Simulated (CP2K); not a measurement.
Crystal: SiC (Moissanite 3C).

```
Si C
1.0
     3.08157    0.00000    0.00000
     1.54079    2.66872    0.00000
     1.54079    0.88957    2.51609
Si C
1 1
Direct
  0.00000 0.00000 0.00000
  0.75000 0.75000 0.75000
```

Base run:

| Item | Value |
| --- | --- |
| Program | CP2K 2026.2 |
| Functional | HLE16 |
| Potentials or basis | POTENTIAL_UZH Si GTH-PBE-q4, C GTH-PBE-q4; TZVP-MOLOPT-PBE-GTH basis |
| Density cutoff | 9184 eV |
| k mesh | 10 × 10 × 10 |
| Occupations | fermi-dirac, width 0.05 eV |
| Spin | no spin polarisation |

Its results: band gap on the k mesh 2.26 eV, indirect (least direct gap 5.28 eV); pressure -37.7 GPa.

Question: The run is repeated on the same cell with these changes: functional from HLE16 to PBEsol. What comes out?

Answer: Band gap on the k mesh 1.41 eV, indirect (least direct gap 4.62 eV); pressure 1.7 GPa.

Caveats: the potentials were made for another functional, which shifts forces and pressure; the basis of atomic orbitals isn't converged, which shifts pressures, moduli and gaps; the potentials were made for a functional far from this one (some runs); the cell as given lies far from equilibrium (some runs).

Wall times with 2 atoms in the input: PBEsol band structure, 45 s; HLE16 band structure, 51 s. They ran on one thread of Arm Neoverse V2. Launch command: `OMP_NUM_THREADS=1 cp2k.psmp -i sic_bands.inp -o sic_bands.out`. Each time covers all that its run computed. The hosts were shared, so the times are rough.
